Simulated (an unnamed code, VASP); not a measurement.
# Two plane-wave programs on Na2S

Contents of INCAR:

```
SYSTEM = Na2S
  PREC = Accurate
  ENCUT = 520
  EDIFF = 1E-6
  ISMEAR = 0
  SIGMA = 0.02
  LREAL = .FALSE.
  LASPH = .TRUE.
  NELM = 100
  ALGO = Fast
  ISIF = 2
  LWAVE = .FALSE.
  LCHARG = .FALSE.
  GGA = PS
  NBANDS = 17
```

Contents of KPOINTS:

```
Automatic mesh
0
G
  8 8 8
  0 0 0
```

The input POSCAR:

```
Na2S
1.0
    0.0774962500      3.1361998200      3.3668939200
    3.2970657200      0.0774962500      3.3668939200
    3.3745619700      3.2136960700      0.0000000000
Na S
2 1
Direct
    0.2496584684      0.2505835393      0.2544515969
    0.7494164607      0.7503415316      0.7546936046
    0.0009250709     -0.0009250709     -0.0091452015
```

Input for the unnamed code:

```yaml
crystal:
  lattice:
    - [0.07749625, 3.13619982, 3.36689392]
    - [3.29706572, 0.07749625, 3.36689392]
    - [3.37456197, 3.21369607, 0.0]
  atoms:
    - { symbol: Na, position: [0.2496584684, 0.2505835393, 0.2544515969] }
    - { symbol: Na, position: [0.7494164607, 0.7503415316, 0.7546936046] }
    - { symbol: S, position: [0.0009250709, -0.0009250709, -0.0091452015] }
basis:
  ecutwfc: 420
kpoints:
  mp_grid: { grid: [8, 8, 8] }
hamiltonian:
  xc: pbesol
scf:
  occupations: { method: gaussian, width: 0.02 }
output:
  forces: true
  stress: true
  eigenvalues: true
```

Alike in both runs: task single point; functional PBEsol; k mesh 8 × 8 × 8; occupations gaussian, width 0.02 eV; no spin polarisation.

|  | VASP | unnamed code |
| --- | --- | --- |
| version | VASP 6.6.1 | unnamed code |
| potentials or method | VASP PAW PBE potentials, release 64 (Na_pv, S) | scalar-relativistic, plane waves, PAW |
| plane-wave cutoff (eV) | 520 | 420 |
| valence electrons in the cell | 20 | 24 |

VASP gave:

```
gap on the k mesh at the Fermi level (eV)       : 2.26
least direct gap on the mesh (eV)               : 2.26
pressure (GPa)                                  : -0.2
largest component of the traceless stress (GPa) : 1.51
rms of the force components (eV/Å)              : 0.064
```

Question: Which values does the unnamed code return?

Answer: gap on the k mesh at the Fermi level (eV): 2.26; least direct gap on the mesh (eV): 2.26; pressure (GPa): -0.3; largest component of the traceless stress (GPa): 1.51; rms of the force components (eV/Å): 0.063.

Atom by atom the forces differ by 0.001 eV/Å (rms over components). The two sets of potentials don't hold the same shells in valence.

Caveats: the PAW data sets were made with another functional, which shifts forces and pressure a little (VASP). A k mesh can miss the band edges.
